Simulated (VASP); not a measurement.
A run of VASP 6.6.1 is set up as follows.

The input INCAR:

```
AGGAC    = 0.0          
ALGO     = Normal         # electronic algorithm
EDIFF    = 1E-6           # SCF threshold, eV
EDIFFG   = -0.02          # ionic threshold
ENCUT    = 520            # plane-wave cutoff, eV
GGA      = CX             # functional
IBRION   = 2              # ionic algorithm
ISIF     = 2              # what is computed and relaxed
ISMEAR   = -1             # smearing method
LASPH    = T              # aspherical terms in the spheres
LCHARG   = F              # write CHGCAR
LREAL    = F              # projectors in reciprocal space
LUSE_VDW = T            
LWAVE    = F              # write WAVECAR
NELM     = 60             # most SCF steps
NSW      = 60             # ionic steps
PREC     = Accurate       # precision mode
SIGMA    = 0.1            # smearing width, eV
```

Contents of KPOINTS:

```
k-points
0
Gamma
  7 7 7
```

The input POSCAR:

```
RbCl
1.0
    3.9359705100      0.0000000000      0.0000000000
    0.0000000000      3.9359705100      0.0000000000
    0.0000000000      0.0000000000      3.9359705100
Rb Cl
1 1
Direct
   -0.0088200000     -0.0117680000     -0.0017520000
    0.4958510000      0.5229780000      0.4921090000
```

Potentials or basis: VASP PAW PBE potentials, release 64 (Rb_sv, Cl).

Run with:

```bash
$ cat potpaw_PBE.64/Rb_sv/POTCAR potpaw_PBE.64/Cl/POTCAR > POTCAR
$ mpirun -np 1 vasp_std > vasp.out
```

Predict the energy gained by relaxing.

4.5 meV/atom.

Estimate the band gap on the k mesh.

5.04 eV, indirect (least direct gap 5.11 eV).

Step by step:
| step | energy change (eV) | largest force (eV/Å) | pressure (GPa) |
| --- | --- | --- | --- |
| 1 | 0.0000 | 0.1304 | -0.34 |
| 2 | -0.0016 | 0.1179 | -0.36 |
| 3 | -0.0054 | 0.0830 | -0.41 |
| 4 | -0.0090 | 0.0136 | -0.47 |

Caveat: the PAW data sets were made with another functional, which shifts forces and pressure a little; an odd mesh through Γ misses points on the zone boundary, where band edges often lie.

Timing: the vdW-DF-cx relaxation behind this (2 atoms in its input) took 4.4 min of wall time on one MPI rank of Intel Xeon Platinum 8488C (Sapphire Rapids). The host was shared, so the time is rough.
